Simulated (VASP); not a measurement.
## Mg3Sb: equation of state with PBE

Crystal: Mg3Sb.

```xyz
4
Lattice="3.2845 0.0000 0.0000 0.0000 5.2185 0.0000 0.0000 0.0000 5.5241" Properties=species:S:1:pos:R:3 pbc="T T T"
Sb    1.6423    0.0000    0.9155
Mg    1.6423    2.6093    4.5949
Mg    0.0000    2.6093    1.8502
Mg    0.0000    0.0000    3.6875
```

The cell comes from a database or a generator and needn't be the stable form of this composition.

```yaml
Program: VASP 6.6.1
Task: equation of state
Functional: PBE
Potentials_or_basis: VASP PAW PBE potentials, release 64 (Sb, Mg)
Cutoff: 520 eV
k_mesh: 8 × 5 × 5
Occupations: fermi-dirac, width 0.05 eV
Spin: no spin polarisation
```

```json
{
  "Equilibrium volume": "23.61 Å³/atom",
  "Bulk modulus at fixed shape and positions": "42 GPa",
  "Pressure derivative of the bulk modulus": "4.0"
}
```

Energy against volume, from the lowest point:
| volume (Å³/atom) | energy (meV/atom) |
| --- | --- |
| 22.251 | 11.41 |
| 22.724 | 4.67 |
| 23.198 | 0.96 |
| 23.671 | 0.00 |
| 24.145 | 1.52 |
| 24.618 | 5.29 |
| 25.092 | 11.10 |

All runs of the series together: 3.9 min on 1 thread of Intel(R) Xeon(R) Platinum 8375C CPU @ 2.90GHz (Ice Lake) (shared host).

Caveat: the cell was scaled at fixed shape and fractional positions, which overstates the stiffness of a crystal with free parameters, most of all of layers and chains. Spin-orbit coupling is left out, which matters for the levels of Sb.
